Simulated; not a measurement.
LaC2: eigenvalues along the path

```
CELL_PARAMETERS angstrom
-1.96700 1.96700 3.25314
1.96700 -1.96700 3.25314
1.96700 1.96700 -3.25314
ATOMIC_POSITIONS crystal
La 0.00000 0.00000 0.00000
C 0.40300 0.40300 0.00000
C 0.59700 0.59700 0.00000
```

Atom numbers follow the list: La1, C2, C3.

The geometry is COD entry 4124622, unchecked; take it as a test cell. The listed cell was then made from it by scaling, straining or moving an atom.

Spin–orbit coupling is left out, though it moves levels of the heavy atoms by tenths of an eV or more.

Theory: DFT, PBEsol, all-electron LAPW, scalar-relativistic.

Numerical set-up: a Γ-centred 15×15×15 k mesh, Fermi–Dirac smearing of 0.05 eV, basis error target 0.5 meV/atom, no spin polarisation.

Path points, in fractions of the reciprocal vectors: Γ (0.000, 0.000, 0.000), X (0.000, 0.000, 0.500), P (0.250, 0.250, 0.250), N (0.000, 0.500, 0.000), M (0.500, 0.500, -0.500), S (0.341, 0.659, -0.341), S0 (-0.341, 0.341, 0.341). Levels in eV from the Fermi level; bands 21 to 33, counted from the lowest band of the run. The gap is zero.

```
# k(1/Å) point b21 b22 b23 b24 b25 b26 b27 b28 b29 b30 b31 b32 b33
0.000 Γ -15.95 -15.95 -15.81 -14.92 -4.86 -4.82 -3.35 -3.35 -0.09 -0.09 0.54 1.89 2.54
0.226 - -16.30 -15.99 -15.84 -14.51 -4.90 -4.86 -3.81 -3.39 -0.44 0.32 0.90 2.07 2.48
0.452 - -16.72 -16.11 -15.90 -14.07 -5.02 -4.98 -4.14 -3.43 -1.11 1.25 1.65 2.32 2.34
0.678 - -16.88 -16.26 -15.97 -14.15 -5.05 -4.80 -3.93 -3.38 -1.72 1.94 2.09 2.25 2.39
0.903 - -16.80 -16.37 -16.03 -14.61 -4.98 -4.10 -3.66 -3.28 -2.12 2.21 2.24 2.25 2.25
1.129 X -16.69 -16.41 -16.05 -14.89 -4.94 -3.67 -3.54 -3.23 -2.26 2.16 2.22 2.28 2.43
1.226 - -16.68 -16.42 -16.07 -14.87 -5.10 -3.67 -3.35 -3.29 -2.13 2.02 2.22 2.27 2.43
1.322 - -16.66 -16.44 -16.11 -14.80 -5.42 -3.68 -3.42 -2.97 -1.79 1.63 2.22 2.27 2.45
1.419 - -16.63 -16.47 -16.16 -14.73 -5.72 -3.69 -3.53 -2.59 -1.34 1.06 2.23 2.26 2.48
1.516 - -16.60 -16.51 -16.19 -14.67 -5.93 -3.68 -3.61 -2.33 -0.80 0.43 2.24 2.25 2.51
1.612 P -16.55 -16.55 -16.21 -14.65 -6.00 -3.66 -3.66 -2.23 -0.20 -0.20 2.25 2.25 2.53
1.772 - -16.72 -16.50 -16.12 -14.53 -6.05 -3.78 -3.76 -2.23 -0.11 -0.08 2.23 2.24 2.53
1.932 - -16.99 -16.34 -16.03 -14.22 -6.20 -4.13 -4.01 -2.24 0.16 0.28 2.17 2.25 2.51
2.091 - -17.23 -16.15 -16.00 -13.86 -6.38 -4.56 -4.33 -2.24 0.55 0.82 2.11 2.31 2.50
2.251 - -17.38 -16.00 -15.98 -13.58 -6.52 -4.91 -4.60 -2.24 0.92 1.34 2.06 2.40 2.49
2.411 N -17.43 -16.00 -15.91 -13.47 -6.58 -5.05 -4.70 -2.24 1.08 1.55 2.04 2.46 2.49
2.597 - -17.34 -15.98 -15.91 -13.56 -6.49 -4.93 -4.60 -2.43 0.85 1.39 1.95 2.46 2.47
2.784 - -17.07 -15.94 -15.92 -13.82 -6.22 -4.61 -4.31 -2.91 0.42 0.94 1.61 2.41 2.47
2.971 - -16.67 -15.93 -15.89 -14.20 -5.83 -4.21 -3.90 -3.45 0.09 0.43 1.09 2.25 2.51
3.157 - -16.21 -15.94 -15.84 -14.65 -5.36 -4.32 -3.52 -3.51 -0.06 0.05 0.68 2.02 2.54
3.344 Γ -15.95 -15.95 -15.81 -14.92 -4.86 -4.82 -3.35 -3.35 -0.09 -0.09 0.54 1.89 2.54
3.537 - -15.97 -15.96 -15.96 -14.79 -5.76 -3.71 -3.40 -3.40 0.20 0.20 0.34 2.00 2.49
3.730 - -16.24 -16.01 -16.01 -14.65 -6.20 -3.48 -3.48 -2.74 -0.06 0.94 0.94 2.18 2.40
3.923 - -16.44 -16.06 -16.06 -14.67 -6.09 -3.53 -3.53 -2.33 -0.44 1.77 1.77 2.31 2.34
4.117 - -16.55 -16.10 -16.10 -14.78 -5.61 -3.52 -3.52 -2.53 -0.70 2.24 2.24 2.31 2.34
4.310 M -16.58 -16.12 -16.12 -14.84 -5.28 -3.51 -3.51 -2.79 -0.79 2.30 2.33 2.37 2.37
4.411 - -16.57 -16.21 -16.11 -14.75 -5.28 -3.61 -3.57 -2.79 -0.69 2.28 2.31 2.36 2.37
4.512 - -16.54 -16.42 -16.09 -14.54 -5.31 -3.84 -3.71 -2.81 -0.40 2.21 2.24 2.36 2.38
4.614 - -16.66 -16.49 -16.07 -14.29 -5.34 -4.15 -3.92 -2.87 0.03 2.08 2.14 2.36 2.39
4.715 - -16.89 -16.43 -16.03 -14.05 -5.38 -4.47 -4.14 -2.96 0.56 1.88 2.02 2.37 2.40
4.816 S -17.09 -16.36 -15.99 -13.84 -5.41 -4.77 -4.35 -3.09 1.12 1.61 1.86 2.39 2.42
5.042 - -17.29 -16.19 -15.95 -13.63 -5.91 -4.95 -4.56 -2.82 1.27 1.67 1.71 2.43 2.45
5.268 - -17.42 -16.02 -15.91 -13.49 -6.49 -5.03 -4.69 -2.32 1.10 1.56 2.01 2.46 2.49
5.493 - -17.42 -16.02 -15.91 -13.49 -6.49 -5.03 -4.69 -2.32 1.10 1.56 2.01 2.46 2.49
5.719 - -17.29 -16.19 -15.95 -13.63 -5.91 -4.95 -4.56 -2.82 1.27 1.67 1.71 2.43 2.45
5.945 S0 -17.09 -16.36 -15.99 -13.84 -5.41 -4.77 -4.35 -3.09 1.12 1.61 1.86 2.39 2.42
6.163 - -17.32 -16.19 -15.92 -13.56 -5.42 -5.19 -4.63 -3.43 0.90 1.42 1.94 2.44 2.45
6.381 - -17.25 -16.03 -15.89 -13.61 -5.32 -5.21 -4.56 -3.77 0.27 0.88 2.04 2.46 2.48
6.599 - -16.89 -15.91 -15.90 -13.96 -5.12 -4.96 -4.16 -3.91 -0.10 0.38 1.62 2.33 2.49
6.817 - -16.34 -15.93 -15.84 -14.52 -4.91 -4.85 -3.62 -3.61 -0.15 0.03 0.88 2.07 2.55
7.035 Γ -15.95 -15.95 -15.81 -14.92 -4.86 -4.82 -3.35 -3.35 -0.09 -0.09 0.54 1.89 2.54
```

Run time: the run behind this (3 atoms in its input) needed 7 min on one thread of Arm Neoverse V2, with a peak memory of 3.1 GiB. Launch command: `dft run input.yaml --threads 1 --pin off --max-ram 4096MiB --backend cpu --events-out ev --progress --plain --runs-dir out`. The host was shared, so the time is rough. The program was a development build.
